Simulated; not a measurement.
# CsGeI$_{3}$: energy along a strain

CsGeI$_{3}$, R3m, a = 8.358 Å, c = 10.610 Å (as given, not relaxed at this level: -1.4 GPa, forces to 0.06 eV/Å). The structure is a COD entry; whether it is the stable form wasn't checked. The program: LDA, PAW, 420 eV, Γ-centred 6×6×6 mesh on 5 atoms, Gaussian smearing 0.05 eV; no spin polarisation. Cell vectors (Å): 4.179 2.413 3.537; -4.179 2.413 3.537; 0.000 -4.826 3.537. The cell is strained by x per cent times the pattern (0 1 0 0 0 0) in the order xx yy zz yz xz xy (engineering shears), with fractional coordinates held. y is the free energy over the start, V0 = 42.793 Å³/atom.

| x (%) | y (meV/atom) |
| --- | --- |
| -6.00 | -4.04 |
| -4.50 | -6.77 |
| -3.00 | -6.81 |
| -1.50 | ? |
| 0.00 | 0.00 |
| 1.50 | 6.31 |
| 3.00 | 14.27 |
| 4.50 | 23.65 |
| 5.25 | 28.83 |
| 6.00 | 34.30 |

Task: Fit y = c1 x + c2 x² + c3 x³ to the other rows, get the stiffness along the pattern, and predict the missing energy.

Result: Least squares on the rows shown. y = 3.6167 x + 0.41910 x² − 0.011724 x³. The clamped-ion stiffness p·C·p = 2 × 4.191 eV × 160.2 / 42.793 Å³ = 31 GPa, which is C22 in these axes (second derivative at the start, which stands under stress). At x = -1.50 the fit asked for gives -4.44 meV/atom. The run gave -4.46 meV/atom, so the fit is 0.02 meV/atom too high, within the rms miss on the fitted rows (0.04 meV/atom).

Run times: 10 of the runs behind this (LDA single point; inputs of 5 atoms) took 46 to 55 s of wall time each (median 52 s), on one thread of Arm Neoverse V1 or Arm Neoverse V2. Launch command: `dft run input.yaml --threads 1 --pin off --max-ram 2560MiB --backend cpu --events-out ev --progress --plain --runs-dir out`. The hosts were shared, and the program was a development build.
